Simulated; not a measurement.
Space group Fm-3m (No. 225). a = 5.460 Å, b = 5.460 Å, c = 5.460 Å, α = 90.00°, β = 90.00°, γ = 90.00°
```csv
atom,site,symmetry,x,y,z
Y,4b,m-3m,0.5000,0.0000,0.0000
S,4a,m-3m,0.0000,0.0000,0.0000
```

Equation of state of this YS structure (not necessarily the ground state), with shape and atoms relaxed at each volume where symmetry leaves them free. It has no gap at any of these volumes. These are results of DFT PBEsol, scalar-relativistic, plane waves, PAW, not measurements.

Plane waves to 420 eV, a k mesh through Γ of 14×14×14 on the computed 2-atom cell and Gaussian smearing (0.10 eV); no spin polarisation.

```csv
V (Å³/atom),E − E(largest V) (meV/atom),P (GPa)
17.908,61.79,17.36
18.519,6.33,11.91
19.129,-29.94,7.27
19.740,-49.87,3.32
20.350,-55.91,-0.04
20.961,-50.12,-2.90
21.571,-34.26,-5.34
22.385,0.00,-8.03
```

Task: Fit a third-order Birch–Murnaghan equation to E(V).

Result: V0 = 20.34 Å³/atom, B0 = 103 GPa, B0' = 4.3.

Spin polarisation was left out, and a magnetic state may lie lower.

Wall time of the runs with 2 atoms in the input, where recorded: PBEsol single point (7 runs), 3 to 4.1 s each on one thread of Arm Neoverse V1; PBEsol cell relaxation, 6.7 s on 2 threads of Arm Neoverse V2. This isn't a like-for-like benchmark. The hosts were shared, so the times are rough. The program was a development build.
